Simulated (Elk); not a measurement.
## YbO: Fourier components of the all-electron density

```
Yb O
1.0
     0.00000    2.37453    2.37453
     2.37453    0.00000    2.37453
     2.37453    2.37453    0.00000
Yb O
1 1
Cartesian
  0.0000 0.0000 0.0000
  2.3745 2.3745 2.3745
```

Atom numbers follow the list: Yb1, O2.

The cell is the one relaxed in the Materials Project (mp-1216), not relaxed further here; entries there can be hypothetical.

Where the f shell is localised, expect the real compound to differ from this run without U.

Spin–orbit coupling is left out, though it moves levels of the heavy atoms by tenths of an eV or more.

Level of theory: Elk 11.2.3 with local patches, DFT, PBE, all-electron APW+lo, Dirac cores, scalar-relativistic bands.

The runs use a Γ-centred 10×10×10 k mesh, Fermi–Dirac smearing of 0.0272 eV, R·Kmax = 8 on the mean sphere radius, lmax = 10, no spin polarisation; no run of a second program bears this one out, and levels, gaps and moments can depend on Elk's basis and start.

|F| is in electrons for the cell listed above (2 atoms), for atoms at rest (no thermal factor, no anomalous dispersion); h k l refer to that cell's reciprocal vectors, one member of each set of equal d and |F|.

```csv
h k l,count,d (Å),sin θ/λ (1/Å),F modulus (e)
1 0 0,8,2.7419,0.182,54.16
1 0 1,6,2.3745,0.211,64.11
1 0 -1,12,1.6790,0.298,56.53
2 1 2,24,1.4319,0.349,45.50
0 2 0,8,1.3709,0.365,51.30
2 0 2,6,1.1873,0.421,?
0 2 -1,24,1.0895,0.459,39.98
2 -1 1,24,1.0619,0.471,?
3 2 3,24,0.9694,0.516,41.92
3 0 0,8,0.9140,0.547,36.07
1 -2 -2,24,0.9140,0.547,36.08
4 2 2,12,0.8395,0.596,38.03
1 2 -2,48,0.8027,0.623,33.07
3 3 4,24,0.7915,0.632,36.47
3 0 3,6,0.7915,0.632,36.49
1 3 4,24,0.7509,0.666,35.09
0 4 1,24,0.7242,0.690,30.63
4 2 4,24,0.7159,0.698,?
0 0 4,8,0.6855,0.729,32.67
4 0 3,24,0.6650,0.752,28.63
0 3 -2,24,0.6650,0.752,28.61
3 -2 1,24,0.6586,0.759,31.64
2 5 1,48,0.6346,0.788,30.69
1 1 5,24,0.6183,0.809,26.89
4 2 -1,48,0.6183,0.809,26.91
4 0 4,6,0.5936,0.842,29.02
0 2 5,24,0.5802,0.862,25.42
1 5 0,24,0.5759,0.868,28.24
1 4 5,24,0.5759,0.868,28.26
```

Q: Fill in the row 4 2 4.

A: |F| = 33.83 e.

Q: Fill in the row 2 -1 1.

A: |F| = 44.39 e.

Q: Fill in the row 2 0 2.

A: |F| = 47.44 e.

Q: What is F(000)?

A: The number of electrons in the cell, 78.

The Elk run behind this (2 atoms in its input) needed 63 s on one thread (processor not recorded).
